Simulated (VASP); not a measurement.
Here is a VASP 6.6.1 calculation.

Contents of INCAR:

```
SYSTEM = TaS2
ALGO     = Normal         ! electronic algorithm
EDIFF    = 1E-6           ! SCF threshold, eV
ENCUT    = 520            ! plane-wave cutoff, eV
GGA      = PE             ! functional
ISIF     = 2              ! what is computed and relaxed
ISMEAR   = 0              ! smearing method
LASPH    = .TRUE.         ! aspherical terms in the spheres
LCHARG   = .TRUE.         ! write CHGCAR
LELF     = .TRUE.         ! ELF
LREAL    = .FALSE.        ! projectors in reciprocal space
LVHAR    = .TRUE.       
LWAVE    = .FALSE.        ! write WAVECAR
NELM     = 80             ! most SCF steps
PREC     = Accurate       ! precision mode
SIGMA    = 0.011          ! smearing width, eV
```

KPOINTS

```
k-points
0
G
  9 9 3
  0 0 0
```

The input POSCAR:

```
TaS2
1.0
    3.3385202152      0.0000000000      0.0000000000
   -1.6692601076      2.8912433174      0.0000000000
    0.0000000000      0.0000000000     12.5510734900
Ta S
2 4
Direct
    0.0000000000      0.0000000000      0.7500000000
    0.0000000000      0.0000000000      0.2500000000
    0.3333333333      0.6666666667      0.3734672200
    0.6666666667      0.3333333333      0.8734672200
    0.6666666667      0.3333333333      0.6265327800
    0.3333333333      0.6666666667      0.1265327800
```

Potentials or basis: VASP PAW PBE potentials, release 64 (Ta_pv, S).

The run is started by

```sh
$ cat potpaw_PBE.64/Ta_pv/POTCAR potpaw_PBE.64/S/POTCAR > POTCAR
$ mpirun -np 1 vasp_std > vasp.out
```

Predict the band gap on the k mesh.

none (metal or under the smearing width).

Predict the pressure.

1.4 GPa.

Forces in eV/Å, atoms in the order of the input:
```
Ta   0.000  0.000  0.000
Ta   0.000  0.000  0.000
S    0.000  0.000  0.210
S    0.000  0.000  0.210
S    0.000  0.000 -0.210
S    0.000  0.000 -0.210
```

Caveat: this functional lacks dispersion, which binds the layers, so the pressure and a relaxed spacing across them are unreliable. The run has no spin-orbit coupling, so splittings on Ta are missing.

The PBE single point behind this (6 atoms in its input) took 95 s (wall time) on one MPI rank of AMD EPYC 7R43 (Zen 3). The host was shared with other jobs, which can slow a run.
